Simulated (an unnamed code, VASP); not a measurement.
## BaO2 in VASP and in the unnamed code

File INCAR:

```
SYSTEM = BaO2
PREC = Accurate
ENCUT = 600
EDIFF = 1E-6
ISMEAR = 0
SIGMA = 0.02
LREAL = .False.
LASPH = .True.
NELM = 100
ALGO = Normal
ISIF = 3
LWAVE = .False.
LCHARG = .False.
GGA = PE
IBRION = 2
NSW = 100
EDIFFG = -0.005
```

The input KPOINTS:

```
Automatic mesh
0
Gamma
  10 10 10
  0 0 0
```

Contents of POSCAR:

```
BaO2
1.0
   -1.9008000000      1.9008000000      3.3893000000
    1.9008000000     -1.9008000000      3.3893000000
    1.9008000000      1.9008000000     -3.3893000000
Ba O
1 2
Direct
    0.0000000000      0.0000000000      0.0000000000
    0.3907000000      0.3907000000      0.0000000000
    0.6093000000      0.6093000000      0.0000000000
```

Input for the unnamed code:

```yaml
crystal:
  lattice:
    - [-1.9008, 1.9008, 3.3893]
    - [1.9008, -1.9008, 3.3893]
    - [1.9008, 1.9008, -3.3893]
  atoms:
    - { symbol: Ba, position: [0.0, 0.0, 0.0] }
    - { symbol: O, position: [0.3907, 0.3907, 0.0] }
    - { symbol: O, position: [0.6093, 0.6093, 0.0] }
basis:
  ecutwfc: 420
kpoints:
  mp_grid: { grid: [10, 10, 10] }
hamiltonian:
  xc: pbe
scf:
  occupations: { method: gaussian, width: 0.02 }
output:
  forces: true
  stress: true
  eigenvalues: true
relax:
  adjacent_minimum: "off"
  f_tol: 0.005
  max_steps: 80
  cell: { stress_tol: 0.05 }
```

Alike in both runs: task relaxation of cell and atoms; functional PBE; k mesh 10 × 10 × 10; occupations gaussian, width 0.02 eV; no spin polarisation.

```csv
,VASP,unnamed code
version,VASP 6.6.1,unnamed code
potentials or method,"VASP PAW PBE potentials, release 64 (Ba_sv, O)","scalar-relativistic, plane waves, PAW"
plane-wave cutoff (eV),600,420
valence electrons in the cell,22,22
```

```csv
,VASP,unnamed code,unnamed code less VASP
"gap on the k mesh at the Fermi level, each at its own relaxed structure (eV)",2.25,2.31,+0.065
relaxed volume (Å³/atom),17.36,16.97,-0.389
relaxed cell length with the largest relative difference (Å),4.431,4.397,-0.0332
energy change over the relaxation (meV/atom),-15,-6,+9.2
```

Caveats: spin-orbit coupling is left out, which moves the levels of the heavy elements. As with any semilocal functional, this PBE gap is likely too small. PBE usually gives volumes a little too large and moduli too small.
